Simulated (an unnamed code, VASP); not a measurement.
# FeO (Wuestite): VASP beside the unnamed code

File INCAR:

```
SYSTEM = FeO
  PREC = Accurate
  ENCUT = 520
  EDIFF = 1E-7
  ISMEAR = 0
  SIGMA = 0.05
  LREAL = .False.
  LASPH = .True.
  NELM = 60
  ALGO = Normal
  ISIF = 2
  LWAVE = .False.
  LCHARG = .True.
  GGA = PE
  LELF = .True.
  LVHAR = .True.
  NBANDS = 14
```

KPOINTS

```
regular mesh
0
Gamma
  14 14 14
  0 0 0
```

POSCAR

```
FeO
1.0
    0.0000000000      2.0587403668      2.0587403668
    2.0587403668      0.0000000000      2.0587403668
    2.0587403668      2.0587403668      0.0000000000
Fe O
1 1
Direct
    0.0000000000      0.0000000000      0.0000000000
    0.5000000000      0.5000000000      0.5000000000
```

Input for the unnamed code:

```yaml
crystal:
  lattice:
    - [0.0, 2.0587403668, 2.0587403668]
    - [2.0587403668, 0.0, 2.0587403668]
    - [2.0587403668, 2.0587403668, 0.0]
  atoms:
    - { symbol: Fe, position: [0.0, 0.0, 0.0] }
    - { symbol: O, position: [0.5, 0.5, 0.5] }
basis:
  ecutwfc: 420
  ecutrho_ratio: 4
kpoints:
  mp_grid: { grid: [14, 14, 14] }
hamiltonian:
  xc: pbe
scf:
  occupations: { method: gaussian, width: 0.05 }
output:
  forces: true
  stress: true
  eigenvalues: true
```

Alike in both runs: task single point; functional PBE; k mesh 14 × 14 × 14; occupations gaussian, width 0.05 eV; no spin polarisation.

|  | VASP | unnamed code |
| --- | --- | --- |
| version | VASP 6.6.1 | unnamed code |
| potentials or method | VASP PAW PBE potentials, release 64 (Fe, O) | scalar-relativistic, plane waves, PAW |
| plane-wave cutoff (eV) | 520 | 420 |
| valence electrons in the cell | 14 | 22 |

```tsv
	VASP	unnamed code	unnamed code less VASP
gap on the k mesh at the Fermi level (eV)	none	none	-
pressure (GPa)	-3.5	-4.5	-1.02
```

A gap of «none» marks a metal or a gap that the smearing closes. The two sets of potentials don't hold the same shells in valence.

Caveats: the run has no spin polarisation; semilocal functionals often make such compounds metallic where correlation or magnetic order opens a gap, which also shifts bond lengths. Spin polarisation is off, so any magnetic state and its effect on volume and gap are missing.

Run times:

|  | VASP | unnamed code |
| --- | --- | --- |
| wall time | not given | 3.2 s |
| run on | 1 core | 1 thread |
| processor | AMD EPYC 7R43 (Zen 3) | AMD EPYC (Zen 3) |
| launch command | `mpirun -np 1 vasp_std > vasp.out` | `dft run input.yaml --threads 1 --pin off --max-ram 2560MiB --backend cpu --events-out ev --progress --plain --runs-dir out` |

Each time is that of a single run on a shared host, so it is rough. A time includes anything else that the run computed. The unnamed code was a development build. These times show the scale of the cost.
